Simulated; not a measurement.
The cell of Te2Pt is invented: random cell by space group and Wyckoff sites (R3m, No. 160). The dimensions are guesses.

```
Te Pt
1.0
     3.37563    1.94892    4.66226
    -3.37563    1.94892    4.66226
     0.00000   -3.89785    4.66226
Te Pt
4 2
Direct
  0.13056 0.54629 0.13056
  0.13056 0.13056 0.54629
  0.54629 0.13056 0.13056
  0.50941 0.50941 0.50941
  0.80056 0.80056 0.80056
  0.35731 0.35731 0.35731
```

The calculation used DFT PBE, scalar-relativistic, plane waves, PAW. Cutoff 420 eV, Gaussian smearing, Γ-centred meshes. Cell and atoms relax first on a coarse mesh and then on a finer one. In between, the cell is made exact in the group found at 0.06 Å. In metals the finer mesh still leaves noise of several meV/atom or more. The steps can't lower the symmetry of their start. No spin polarisation.

A guess keeps its type if space group and coordination stay and the shape of the cell changes little (axis ratios within about 15 %, angles within 6°); the volume may change.

Task: Will the relaxed cell still be of the starting type?

Result: It doesn't keep its type. The symmetry stays R3m (No. 160). The volume per atom grows by 2.0 %, from 30.7 to 31.3 Å³. The shortest distance goes from 2.04 Å (Te–Pt) to 2.53 Å (Te–Pt). The ratio c/a of the conventional cell changes by a factor of 0.77. Counting neighbours within 15 % of an atom's shortest distance, the start has Pt 3/4, Te 1 and the end Pt 4, Te 2. In detail, at the end around Te on a site of symmetry m lie 2 Pt at 2.60–2.71 Å and 2 Te at 3.09 Å; Te on a site of symmetry 3m has 2 Pt at 2.53–2.59 Å; around Pt on its first site lie 4 Te at 2.59–2.60 Å; 1 more site not described.

```cif
data_structure
_symmetry_space_group_name_H-M 'R3m:H'
_symmetry_Int_Tables_number 160
_cell_length_a 7.4051
_cell_length_b 7.4051
_cell_length_c 11.8561
_cell_angle_alpha 90.000
_cell_angle_beta 90.000
_cell_angle_gamma 120.000
_cell_volume 563.03
loop_
_atom_site_label
_atom_site_type_symbol
_atom_site_symmetry_multiplicity
_atom_site_Wyckoff_symbol
_atom_site_fract_x
_atom_site_fract_y
_atom_site_fract_z
_atom_site_occupancy
Te1 Te 9 b 0.19443 0.80557 0.88549 1
Te2 Te 3 a 0.33333 0.66667 0.27103 1
Pt1 Pt 3 a 0.33333 0.66667 0.48923 1
Pt2 Pt 3 a 0.33333 0.66667 0.05797 1
```

The last run used a 6×6×6 mesh for its 6-atom cell and Gaussian smearing of 0.10 eV. Spin–orbit coupling, which can matter for Pt and Te, is left out. Symmetry constrained the relaxation, so the result can be a saddle point. Another cell of Te2Pt relaxed alike, in P-3m1 (a cell as deposited in COD), lies 0.74 eV/atom lower, so this cell isn't the stable form at this level.

In counts of neighbours, a slash parts the counts of unlike sites.

Wall-clock times, where recorded: PBE single point (6 atoms), 3.9 s; PBE cell relaxation (3 runs, 3 to 6 atoms), 49 s to 2 min each. They ran on one thread of Intel Xeon 6975P-C (Granite Rapids). Launch command: `dft run input.yaml --threads 1 --pin off --max-ram 2560MiB --backend cpu --events-out ev --progress --plain --runs-dir out`. The times give a sense of scale, and aren't a controlled comparison. The hosts were shared, and the program was a development build.
